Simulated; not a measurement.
# SnP (P1): convergence with wavefunction cutoff

Aim: find how far wavefunction cutoff must go before the results for SnP settle, at LDA. This setting moves, with any that are tied to it; all else stays.

Everything below comes from runs of the program. Logs are shortened: lines on timing, memory, paths and dates and some standing lists are left out, and cuts for length are marked.

## Step 1: The cell of the first run

The typed cell holds 2 atoms: a = 3.931 Å, b = 3.931 Å, c = 3.931 Å, α = 60.00°, β = 60.00°, γ = 60.00°.

The cell comes from a database or a generator and needn't be the stable form of this composition.

The cell isn't the ideal one: atoms moved at random, drawn with an rms of 0.05 Å.

## Step 2: With wavefunction cutoff 200 eV

Contents of input.yaml:

```yaml
crystal:
  lattice:
    - [0.0, 2.7793363473, 2.7793363473]
    - [2.7793363473, 0.0, 2.7793363473]
    - [2.7793363473, 2.7793363473, 0.0]
  atoms:
    - { symbol: Sn, position: [0.500493, 0.496946, 0.495588] }
    - { symbol: P, position: [-0.01453, 0.020264, 0.005915] }
hamiltonian:
  xc: lda
  pseudopotentials: { kind: paw }
kpoints:
  mp_grid: { grid: [6, 6, 6] }
scf:
  occupations: { method: fermi_dirac, width: 0.1 }
output:
  forces: true
  stress: true
  eigenvalues: true
basis:
  ecutwfc: "200 eV"
```

Potentials or basis: built-in PAW.

Launch:

```sh
$ dft run input.yaml --threads 2 --pin off --max-ram 5632MiB --backend cpu --events-out ev --progress --plain --runs-dir out
```

Run time: 1.1 s. Hardware: 2 threads of Arm Neoverse V2, shared host; peak memory 0.28 GiB.

Results:

```
Free energy            : -6599.9555 eV
Pressure               : -2.4 GPa
Largest force          : 0.148 eV/Å
Band gap on the k mesh : none (metal or under the smearing width)
```

## Step 3: With wavefunction cutoff 250 eV

input.yaml, as its differences from that of step 2:

```diff
@@ -20,2 +20,2 @@
 basis:
-  ecutwfc: "200 eV"
+  ecutwfc: "250 eV"
```

Potentials or basis: built-in PAW.

Launch:

```sh
$ dft run input.yaml --threads 2 --pin off --max-ram 5632MiB --backend cpu --events-out ev --progress --plain --runs-dir out
```

It took 1.6 s on 2 threads of Arm Neoverse V2, shared host; peak memory 0.31 GiB.

What came out:

```
Free energy            : -6604.8684 eV
Pressure               : -2.7 GPa
Largest force          : 0.120 eV/Å
Band gap on the k mesh : none (metal or under the smearing width)
```

## Step 4: With wavefunction cutoff 300 eV

input.yaml, as its differences from that of step 3:

```diff
@@ -20,2 +20,2 @@
 basis:
-  ecutwfc: "250 eV"
+  ecutwfc: "300 eV"
```

Launch:

```sh
$ dft run input.yaml --threads 2 --pin off --max-ram 5632MiB --backend cpu --events-out ev --progress --plain --runs-dir out
```

Wall time 1.6 s (2 threads of Arm Neoverse V2, shared host); peak memory 0.32 GiB.

Results:

| Item | Value |
| --- | --- |
| Free energy | -6605.4915 eV |
| Pressure | -3.2 GPa |
| Largest force | 0.133 eV/Å |
| Band gap on the k mesh | none (metal or under the smearing width) |

## Step 5: With wavefunction cutoff 350 eV

input.yaml, as its differences from that of step 4:

```diff
@@ -20,2 +20,2 @@
 basis:
-  ecutwfc: "300 eV"
+  ecutwfc: "350 eV"
```

Launch:

```sh
$ dft run input.yaml --threads 2 --pin off --max-ram 5632MiB --backend cpu --events-out ev --progress --plain --runs-dir out
```

It took 1.9 s on 2 threads of Arm Neoverse V2, shared host; peak memory 0.33 GiB.

What came out:

- Free energy: -6605.5653 eV
- Pressure: -3.3 GPa
- Largest force: 0.132 eV/Å
- Band gap on the k mesh: none (metal or under the smearing width)

## Step 6: With wavefunction cutoff 400 eV

input.yaml, as its differences from that of step 5:

```diff
@@ -20,2 +20,2 @@
 basis:
-  ecutwfc: "350 eV"
+  ecutwfc: "400 eV"
```

Potentials or basis: built-in PAW.

Launch:

```sh
$ dft run input.yaml --threads 2 --pin off --max-ram 5632MiB --backend cpu --events-out ev --progress --plain --runs-dir out
```

It took 2.6 s on 2 threads of Arm Neoverse V2, shared host; peak memory 0.35 GiB.

The run converged. Its results:

| Property | Result |
| --- | --- |
| Free energy | -6605.5760 eV |
| Pressure | -3.4 GPa |
| Largest force | 0.131 eV/Å |
| Band gap on the k mesh | none (metal or under the smearing width) |

## Step 7: With wavefunction cutoff 450 eV

input.yaml, as its differences from that of step 6:

```diff
@@ -20,2 +20,2 @@
 basis:
-  ecutwfc: "400 eV"
+  ecutwfc: "450 eV"
```

Launch:

```sh
$ dft run input.yaml --threads 2 --pin off --max-ram 5632MiB --backend cpu --events-out ev --progress --plain --runs-dir out
```

It took 3 s on 2 threads of Arm Neoverse V2, shared host; peak memory 0.36 GiB.

It converged, with:

```yaml
Free_energy: -6605.5781 eV
Pressure: -3.4 GPa
Largest_force: 0.130 eV/Å
Band_gap_on_the_k_mesh: none (metal or under the smearing width)
```

## Step 8: With wavefunction cutoff 500 eV

input.yaml, as its differences from that of step 7:

```diff
@@ -20,2 +20,2 @@
 basis:
-  ecutwfc: "450 eV"
+  ecutwfc: "500 eV"
```

Launch:

```sh
$ dft run input.yaml --threads 2 --pin off --max-ram 5632MiB --backend cpu --events-out ev --progress --plain --runs-dir out
```

It took 3.3 s on 2 threads of Arm Neoverse V2, shared host; peak memory 0.38 GiB.

Results (log left out):

| Quantity | Value |
| --- | --- |
| Free energy | -6605.5787 eV |
| Pressure | -3.4 GPa |
| Largest force | 0.129 eV/Å |
| Band gap on the k mesh | none (metal or under the smearing width) |

## Step 9: With wavefunction cutoff 600 eV

input.yaml, as its differences from that of step 8:

```diff
@@ -20,2 +20,2 @@
 basis:
-  ecutwfc: "500 eV"
+  ecutwfc: "600 eV"
```

Potentials or basis: built-in PAW.

Launch:

```sh
$ dft run input.yaml --threads 2 --pin off --max-ram 5632MiB --backend cpu --events-out ev --progress --plain --runs-dir out
```

Wall time 5.1 s (2 threads of Arm Neoverse V2, shared host); peak memory 0.41 GiB.

Results (log left out):

```yaml
Free_energy: -6605.5793 eV
Pressure: -3.4 GPa
Largest_force: 0.129 eV/Å
Band_gap_on_the_k_mesh: none (metal or under the smearing width)
```

## Step 10: With wavefunction cutoff 800 eV

input.yaml, as its differences from that of step 9:

```diff
@@ -20,2 +20,2 @@
 basis:
-  ecutwfc: "600 eV"
+  ecutwfc: "800 eV"
```

Potentials or basis: built-in PAW.

Launch:

```sh
$ dft run input.yaml --threads 2 --pin off --max-ram 5632MiB --backend cpu --events-out ev --progress --plain --runs-dir out
```

Output:

```text
Warning: RAYON_NUM_THREADS=2 ignored (pool sized by the plan → 2); use --threads N
Engine: dft, aarch64-unknown-linux-gnu
Pseudopotentials: kind: paw
Pseudopotential: Sn, paw, valence charge 14, recommended cutoff 420 eV (normal), Sn.paw
Pseudopotential: P, paw, valence charge 5, recommended cutoff 420 eV (normal), P.paw
Functional definition: SPW92
  exchange = slater_x
  correlation = pw_c
Crystal: 2 atoms, lattice volume = 42.939 Å³
Basis set: ecut = 800 eV, 2229 PW (Γ)
Bands: 14, of which v1, the nominal top of the filled ones, is band 10 counted from 1 (9 counted from 0)
Symmetry: 1 space group operations
Space group: P1 (ITA 1), of the structure as read, at distance tolerance 3.5e-5 Å
k-points: 112 of 216 (time reversal used)
Non-local potential: Sn, projectors of the file, l = 0: 2, l = 1: 2, l = 2: 2, l = 3: 2
Non-local potential: P, projectors of the file, l = 0: 2, l = 1: 2, l = 2: 2
PAW form: soft (Blöchl's): semilocal exchange-correlation on the pseudo side does not see the compensation charge
PAW frozen core: Sn, regenerated for the run's functional, and the local potential with it (the file was generated under x = pbe(κ = 0.804, μ = 0.2195149727645171), c = pbe(β = 0.06672455060314922))
PAW frozen core: P, regenerated for the run's functional, and the local potential with it (the file was generated under x = pbe(κ = 0.804, μ = 0.2195149727645171), c = pbe(β = 0.06672455060314922))
PAW one-centre angular grid: Sn, 590 points (default); XC on 64 Gauss nodes
PAW one-centre angular grid: P, 110 points (default); XC on 64 Gauss nodes
Initial density: superposition of atomic densities (neutral atoms: chi_scale 0, normalization atom), corrected by the library's trained network
Initial wavefunctions: pseudopotential atomic-orbital guess
Functional: x = slater, c = lda
SCF iter   1: F=—  HF=-6605.588473 eV  |F-HF|=—  |Δ(HF+E_count)|=         —  Δρ=7.31e-3  dr2=2.25e-2  ethr=1.77e-3  ⟨swp⟩=5.9  Hψ=9809  notcnv=0
preconditioner: auto → none  [insulator: Δε(μ)=0.274 eV  Ē_g=18.323 eV  σ=0.100 eV  W_gap=0.54  n_scr=14 (ndim 8)  ℏωp=24.7 eV  f_vac=0.000  D(μ)=0.91/eV (n_scr^D=8)  ε∞_Penn≈2.8]
SCF iter   2: F=—  HF=-6605.581368 eV  |F-HF|=—  |Δ(HF+E_count)|=   7.11e-3  Δρ=3.49e-3  dr2=5.60e-3  ethr=1.18e-4  ⟨swp⟩=1.4  Hψ=2522  notcnv=0
SCF iter   3: F=—  HF=-6605.579620 eV  |F-HF|=—  |Δ(HF+E_count)|=   1.75e-3  Δρ=5.58e-4  dr2=7.95e-5  ethr=2.95e-5  ⟨swp⟩=2.9  Hψ=2742  notcnv=0
SCF iter   4: F=—  HF=-6605.579624 eV  |F-HF|=—  |Δ(HF+E_count)|=   4.57e-6  Δρ=4.34e-4  dr2=7.95e-5  ethr=4.18e-7  ⟨swp⟩=2.4  Hψ=2711  notcnv=0
SCF iter   5: F=—  HF=-6605.579583 eV  |F-HF|=—  |Δ(HF+E_count)|=   4.13e-5  Δρ=9.58e-5  dr2=2.83e-6  ethr=4.18e-7  ⟨swp⟩=2.1  Hψ=2538  notcnv=0
SCF iter   6: F=—  HF=-6605.579581 eV  |F-HF|=—  |Δ(HF+E_count)|=   1.54e-6  Δρ=2.48e-5  dr2=1.99e-7  ethr=1.49e-8  ⟨swp⟩=2.0  Hψ=2667  notcnv=0
SCF iter   7: F=-6605.579581 eV  HF=-6605.579581 eV  |F-HF|=1.38e-9  |Δ(HF+E_count)|=   1.23e-7  Δρ=2.16e-6  dr2=1.47e-9  ethr=5.26e-10  ⟨swp⟩=7.7  Hψ=8565  notcnv=0
SCF 1 converged in 7 iterations: F = -6605.579581 eV  dr2 = 1.47e-9
SCF converged after 7 iterations
Free energy (F): -6605.579581 eV
Harris-Foulkes:  -6605.579581 eV  (|F-HF|=1.38e-9)
Internal energy: -6605.547718 eV  (E = F + TS)
E sigma→0 (E₀):  -6605.563650 eV
Entropy (-TS):   -0.031863 eV (-15.932 meV/atom)
Fermi energy:    9.681576 eV
--- Per-component energies (eV) ---
  E_band       = -72.966347
  E_kinetic    = 257.747040
  E_local      = -957.842170  (includes V_loc(G=0)·N_el)
  E_nonlocal   = 7.414971
  E_hartree    = 571.640095
  E_xc         = -440.095046
  E_vxc        = -159.423872  (∫ρ·V_xc dr)
  E_paw        = -4535.405909  (= ΣΔE_a)
  E_vpaw       = -364.143271  (= ΣTr[D̂ρ^β])
  E_aug_tail   = -0.000000  (compensation charges beyond the density's cutoff)
  E_ewald      = -1509.548948
  E_core_change = 0.542250  (= ΣΔE_core)
  E_smearing   = -0.031863  (= −TS)
  E_closure    = -0.000000  (closes the sum)
  Σ components = -6605.579581   (vs F -6605.579581, Δ=0.00e0)
--- Forces (eV/Å), atoms counted from 1 ---
  atom   1  Sn     0.12562647    -0.01478089     0.02632098
  atom   2  P     -0.12562298     0.01478044    -0.02632007
  max |Σ_I F_I| component: 3.49e-6 eV/Å
--- Stress (GPa, compression-positive) ---
       -2.621356      -0.029595       0.052223
       -0.029595      -3.767690      -0.007468
        0.052223      -0.007468      -3.720169
  P = ⅓ Tr σ = -3.3697 GPa (-33.697 kbar)
--- Band table (eV; the first three rows and the last of 112) ---
  k-point 0: bands = ["-11.4454", "-11.4445", "-11.4342", "-11.4330", "-11.4329", "-3.1733", "8.0789", "8.7015", "8.7343", "8.7385", "15.4104", "15.4334", "15.7774", "15.8942"]
  k-point 1: bands = ["-11.4489", "-11.4480", "-11.4318", "-11.4267", "-11.4256", "-2.8102", "5.6653", "8.7560", "8.7698", "10.4149", "13.9948", "14.0035", "14.2220", "16.2755"]
  k-point 2: bands = ["-11.4579", "-11.4567", "-11.4297", "-11.4100", "-11.4087", "-1.7691", "2.9665", "8.9304", "8.9532", "11.0205", "12.1527", "12.2121", "13.0384", "17.6771"]
  k-point 111: bands = ["-11.4623", "-11.4612", "-11.4292", "-11.4012", "-11.4003", "-0.7074", "1.3145", "9.1125", "9.1695", "11.0245", "11.3264", "11.3893", "12.6680", "19.8061"]
```

Run time: 6.8 s. Hardware: 2 threads of Arm Neoverse V2, shared host; peak memory 0.48 GiB.

Results:

```
Free energy            : -6605.5796 eV
Pressure               : -3.4 GPa
Largest force          : 0.129 eV/Å
Band gap on the k mesh : none (metal or under the smearing width)
```

## Step 11: The series at a glance

| wavefunction cutoff | energy less the tightest run, at zero smearing (meV/atom) | pressure (GPa) | largest force (eV/Å) | SCF cycles | CPU time (s) | peak memory (GiB) |
| --- | --- | --- | --- | --- | --- | --- |
| 200 eV | 2812.09 | -2.42 | 0.148 | 6 | 2.1 | 0.28 |
| 250 eV | 355.66 | -2.74 | 0.120 | 6 | 2.9 | 0.31 |
| 300 eV | 44.03 | -3.22 | 0.133 | 6 | 3.1 | 0.32 |
| 350 eV | 7.12 | -3.30 | 0.132 | 6 | 3.7 | 0.33 |
| 400 eV | 1.80 | -3.35 | 0.131 | 6 | 5 | 0.35 |
| 450 eV | 0.75 | -3.37 | 0.130 | 7 | 5.8 | 0.36 |
| 500 eV | 0.46 | -3.37 | 0.129 | 7 | 6.4 | 0.38 |
| 600 eV | 0.12 | -3.37 | 0.129 | 7 | 9.9 | 0.41 |
| 800 eV | 0.00 | -3.37 | 0.129 | 7 | 13 | 0.48 |

Against the tightest run, the energy stays within 1 meV/atom from 450 eV on; the pressure stays within 0.1 GPa from 350 eV on; the largest force stays within 0.005 eV/Å from 300 eV on. The tightest run that finished is the yardstick and may itself not be fully converged.

Caveats: the PAW data sets come from PBE, with cores solved anew for the run's functional, which leaves a small shift of forces and pressure.
